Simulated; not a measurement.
## Varying the input for NbRh

The reference input for the program (plane-wave DFT with PAW):

```yaml
crystal:
  lattice:
    - [2.842, 0.0, 0.0]
    - [0.0, 2.842, 0.0]
    - [0.0, 0.0, 3.809]
  atoms:
    - { symbol: Nb, position: [0.0, 0.0, 0.0] }
    - { symbol: Rh, position: [0.5, 0.5, 0.5] }
basis:
  ecutwfc: 420
kpoints:
  mp_grid: { grid: [8, 8, 6] }
hamiltonian:
  xc: pbe
scf:
  occupations: { method: gaussian, width: 0.1 }
output:
  forces: true
  stress: true
  eigenvalues: true
```

Command:

```bash
dft run input.yaml --threads 1 --pin off --max-ram 1331MiB --backend cpu --events-out ev --progress --plain --runs-dir out
```

The run converges in 6 SCF iterations on 60 irreducible k-points: pressure 7.36 GPa, no gap.

These settings were drawn at random to show what each does; none of the numbers is a converged property of the crystal. Each trial's input is given as a difference from the reference's; energies are extrapolated to zero smearing where there is one, and pressure is positive in compression.

Trial 1:

```diff
 kpoints:
-  mp_grid: { grid: [8, 8, 6] }
+  mp_grid: { kspacing: 0.45 }
 scf:
-  occupations: { method: gaussian, width: 0.1 }
+  occupations: { method: gaussian, width: 0.38 }
+  lower_state_search: "off"
+  algorithm: density_mixing
+  max_iter: 83
```

What happens?

The run converges in 6 SCF iterations on 18 irreducible k-points: energy 1.30 meV per atom above the reference, pressure 8.65 GPa, no gap.

Trial 2:

```diff
 scf:
-  occupations: { method: gaussian, width: 0.1 }
+  occupations: { method: fermi_dirac }
```

How does this run end?

The run converges in 6 SCF iterations on 60 irreducible k-points: energy 0.68 meV per atom below the reference, pressure 7.57 GPa, no gap.

Trial 3:

```diff
 kpoints:
-  mp_grid: { grid: [8, 8, 6] }
+  mp_grid: { grid: [1, 1, 1], shift: [0.5, 0.5, 0] }
+  band_path: { path: [[0, 0, 0], [0.5, 0, 0], [0.5, 0.5, 0.5]], npoints: 8 }
 scf:
+  n_extra_bands: 30
+  mixing: { algorithm: broyden, beta: 0.062, preconditioner: none }
+  initial_density: { chi_scale: 0, normalization: atom }
+  convergence: { dr2_threshold: "1e-7 eV" }
+  max_iter: 68
+magnetization:
+  spin_polarized: true
```

What happens?

The run converges in 24 SCF iterations on 1 irreducible k-point: energy 3.10 eV per atom above the reference, pressure 17.43 GPa, no gap, cell moment 2.00 μB. It warns that no starting moments were given; that the state wasn't tested for a lower one; that the SCF threshold is loose for the stress.

Trial 4:

```diff
 hamiltonian:
-  xc: pbe
+  xc: blyp
```

What happens?

The run converges in 6 SCF iterations on 60 irreducible k-points: pressure 17.27 GPa, no gap.

Trial 5:

```diff
 basis:
+  precision: f64
 kpoints:
-  mp_grid: { grid: [8, 8, 6] }
+  mp_grid: { kspacing: 1.2 }
 output:
+  bader: true
```

What does the program give?

The run converges in 9 SCF iterations on 6 irreducible k-points: energy 101 meV per atom below the reference, pressure 1.05 GPa, no gap.

Trial 6:

```diff
-basis:
-  ecutwfc: 420
+basis: {}
 hamiltonian:
+  pseudopotentials: { kind: nc }
```

How does this run end?

The run converges in 9 SCF iterations on 60 irreducible k-points: at 1197 eV, the cutoff that these potentials take when none is typed, pressure 7.43 GPa, no gap.

Trial 7:

```diff
 scf:
-  occupations: { method: gaussian, width: 0.1 }
+  occupations: { method: fermi_dirac, width: 0.019 }
+  max_iter: 20
```

What happens?

The run converges in 6 SCF iterations on 60 irreducible k-points: energy 0.06 meV per atom above the reference, pressure 7.31 GPa, no gap.

Trial 8 (one atom moved):

```diff
 crystal:
   atoms:
-    - { symbol: Nb, position: [0.0, 0.0, 0.0] }
+    - { symbol: Nb, position: [0.0, 0.0, 0.0131268049] }
 hamiltonian:
-  xc: pbe
+  xc: pbesol
```

How does this run end?

The run converges in 7 SCF iterations on 60 irreducible k-points: pressure -0.68 GPa, largest force 0.408 eV/Å, no gap.

Trial 9 (one atom moved):

```diff
 crystal:
   atoms:
-    - { symbol: Rh, position: [0.5, 0.5, 0.5] }
+    - { symbol: Rh, position: [0.5, 0.5703729768, 0.5] }
 scf:
-  occupations: { method: gaussian, width: 0.1 }
+  occupations: { method: methfessel_paxton }
```

What does the program give?

The run converges in 6 SCF iterations on 100 irreducible k-points: energy 47.0 meV per atom above the reference, pressure 9.38 GPa, largest force 0.975 eV/Å, no gap.

Trial 10:

```diff
 basis:
-  ecutwfc: 420
+  ecutwfc: 260
 kpoints:
-  mp_grid: { grid: [8, 8, 6] }
+  mp_grid: { kspacing: 1.1 }
 hamiltonian:
-  xc: pbe
+  xc: pbe0
```

What happens?

The run converges in 35 SCF iterations on 6 irreducible k-points: pressure -2.46 GPa, no gap. It warns that the cutoff lies under the recommended one, 420 eV for these potentials; that the count of filled bands differs between k-points; that the threshold of exact exchange is loose for the stress; that the SCF threshold is loose for the stress.

Trial 11:

```diff
 crystal:
   atoms:
-    - { symbol: Nb, position: [0.0, 0.0, 0.0] }
-    - { symbol: Rh, position: [0.5, 0.5, 0.5] }
+    - { symbol: Nb, position: [0.0, 0.0, 0.0], spin: -2.0 }
+    - { symbol: Rh, position: [0.5, 0.5, 0.5], spin: 2.0 }
 basis:
-  ecutwfc: 420
+  ecutwfc: 460
 kpoints:
-  mp_grid: { grid: [8, 8, 6] }
+  mp_grid: { grid: [6, 6, 4] }
 hamiltonian:
-  xc: pbe
+  xc: pbesol
 scf:
+  lower_state_search: "off"
 output:
+  populations: true
+magnetization:
+  spin_polarized: true
```

What happens?

The run converges in 18 SCF iterations on 30 irreducible k-points: pressure 0.01 GPa, no gap, cell moment 0.00 μB. It warns that the starting moments were lost.

Trial 12:

```diff
 kpoints:
-  mp_grid: { grid: [8, 8, 6] }
+  mp_grid: { kspacing: 0.97 }
 scf:
-  occupations: { method: gaussian, width: 0.1 }
+  occupations: { method: tetrahedron }
+  mixing: { preconditioner: ldos, q_tf: 0.88 }
+  convergence: { dr2_threshold: "1e-13 eV" }
+  max_iter: 84
```

How does this run end?

The program refuses the input:

```text
  1. inconsistent input (scf.mixing.q_tf, scf.mixing.preconditioner): is only consumed by preconditioner: auto | kerker | kerker_dos | resta | local_kerker
```

Next try, with these keys changed back:

```diff
 scf:
-  mixing: { preconditioner: ldos, q_tf: 0.88 }
```

The run converges in 12 SCF iterations on 6 irreducible k-points: energy 132 meV per atom below the reference, pressure 5.83 GPa, no gap. It warns that the printed bands weren't solved further after the SCF; that forces and stress under tetrahedra may miss the energy's slope.

Wall time of the runs with 2 atoms in the input, where recorded: PBE single point (9 runs), 0.68 to 11 s each; BLYP single point, 2.4 s; PBEsol single point (2 runs), 4.5 to 6.2 s each; PBE0 single point, 6.6 s. They ran on one thread (processor not recorded). Each time covers all that its run computed. The program was a development build.
